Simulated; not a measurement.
# Ga2Cu: how the energy converges with the cutoff

Ga2Cu, P4/mmm, a = 2.830 Å, c = 5.839 Å. The structure is a COD entry; whether it is the stable form wasn't checked. The program: PBE, PAW, cutoff varied, Γ-centred 14×14×8 mesh on 3 atoms, Gaussian smearing 0.10 eV; no spin polarisation. Single points at one geometry, the cutoff alone changed; ΔE is the energy at zero smearing over the run at 600 eV. The runs up to 350 eV lie under the cutoff recommended for these PAW datasets.

| cutoff (eV) | ΔE (meV/atom) |
| --- | --- |
| 200 | 10603.09 |
| 250 | 1708.61 |
| 300 | 168.66 |
| 350 | 9.98 |
| 420 | 2.07 |
| 500 | ? |

Problem. Assume ΔE falls exponentially with the cutoff, fit y = ln ΔE against x, the cutoff in eV, to the other rows, and predict the missing value.

Solution. y = 9.269, 7.443, 5.128, 2.301, 0.728. Means x = 304.0, y = 4.9738; Σ(Δx)² = 29320, ΣΔxΔy = -1196; the slope is their ratio. y = 17.38 − 0.04080 x, a factor of ten per 56 eV. At 500 eV this gives ΔE = 0.05 meV/atom. The run gave 0.32, a ratio of 0.16. Between neighbouring rows the decay runs from a factor of ten per 41 eV to one per 102 eV, so one exponential is only a rough guide.

6 further runs of this set didn't finish or converge.

Run times: 7 of the runs behind this (PBE single point; inputs of 3 atoms) took 2.1 to 5.7 s of wall time each (median 2.8 s), on 2 threads (processor not recorded). The program was a development build.
